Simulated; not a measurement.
SrAlSi: computed properties

All numbers below come from DFT PBE, scalar-relativistic, plane waves, PAW.

Plane waves to 420 eV, a k mesh through Γ of 12×12×10 on the computed 3-atom cell and Gaussian smearing (0.10 eV); no spin polarisation.

The structure is relaxed at this level of theory with its symmetry kept. Whether it is the stable form of this composition wasn't checked.

Symmetry: P-6m2, No. 187, hexagonal system. Conventional cell: a = 4.269 Å, b = 4.269 Å, c = 4.741 Å, α = 90.00°, β = 90.00°, γ = 120.00°. Sr (site symmetry -6m2) is surrounded by 6 Al at 3.42 Å and 6 Si at 3.42 Å. Al (site symmetry -6m2) is surrounded by 3 Si at 2.46 Å. Around Si (site symmetry -6m2) lie 3 Al at 2.46 Å.

* Volume per atom: 168.3 bohr³
* Formation energy from the elements' standard states (uncorrected): -0.397 eV/atom
* Kohn–Sham band gap: none (metal)
* Density of states at the Fermi level: 1.34 states/eV per cell
* Bulk modulus: 48 GPa
* Its pressure derivative: 4.1
* Bader charges (e): Sr (1 in the cell) 1.26, Al (1 in the cell) 1.03, Si (1 in the cell) -2.30

Cost: 12 of the runs behind this took 1.4 to 61 s of wall time each (median 44 s), on one thread (processor not recorded). Among them: PBE cell relaxation, 42 s; PBE fixed-volume relaxation (7 runs), 40 to 60 s each; PBE single point, 61 s. This isn't a like-for-like benchmark. The program was a development build.
